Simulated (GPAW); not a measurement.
Ti2O:

```xyz
3
Lattice="2.9194 0.0000 0.0000 -1.4597 2.5283 0.0000 0.0000 0.0000 4.7130" Properties=species:S:1:pos:R:3 pbc="T T T"
Ti    0.0000    1.6855    3.3993
Ti    1.4597    0.8428    1.3137
O     0.0000    0.0000    0.0000
```

| Quantity | Value |
| --- | --- |
| Program | GPAW 26.7.0 |
| Task | relaxation of cell and atoms |
| Functional | PBEsol |
| Potentials or basis | PAW data sets generated in the run's folder for this functional |
| Cutoff | 800 eV |
| Basis | pw |
| k mesh | 7 × 7 × 4 |
| Occupations | fermi-dirac, width 0.05 eV |
| Spin | no spin polarisation |

At the start: pressure 5.3 GPa; volume 11.60 Å³/atom.

Problem. How do energy, volume and symmetry change on relaxing?

Solution. Over 11 steps the energy falls by 34.4 meV/atom and the volume is 11.93 Å³/atom (+2.9 %); space group P-3m1 (No. 164, to 0.05 Å).

Step by step:
```
step  energy change (eV)  largest force (eV/Å)  pressure (GPa)  volume (Å³)
   1              0.0000                1.3077            5.33        34.79
   2             -0.0486                0.8892            4.13        34.98
   3             -0.0976                0.0711            1.73        35.47
   4             -0.0996                0.0180            1.13        35.59
   5             -0.1011                0.0530            0.41        35.73
   6             -0.1024                0.0401           -0.28        35.86
   7             -0.1030                0.0028           -0.57        35.90
   8             -0.1032                0.0237           -0.51        35.89
   9             -0.1032                0.0326           -0.31        35.85
  10             -0.1033                0.0216           -0.07        35.81
  11             -0.1032                0.0062            0.01        35.80
```

Final structure:
```
Ti O
1.0
     2.95601    0.00000    0.00000
    -1.47801    2.55998    0.00000
     0.00000    0.00000    4.73112
Ti O
2 1
Direct
  0.33333 0.66667 0.73579
  0.66667 0.33333 0.26421
  0.00000 0.00000 0.00000
```

Caveat: the real-space grid changes only in steps as the cell moves.

The PBEsol cell relaxation behind this (3 atoms in its input) took 3.3 min on one thread of Arm Neoverse V2. The host was shared with other jobs.
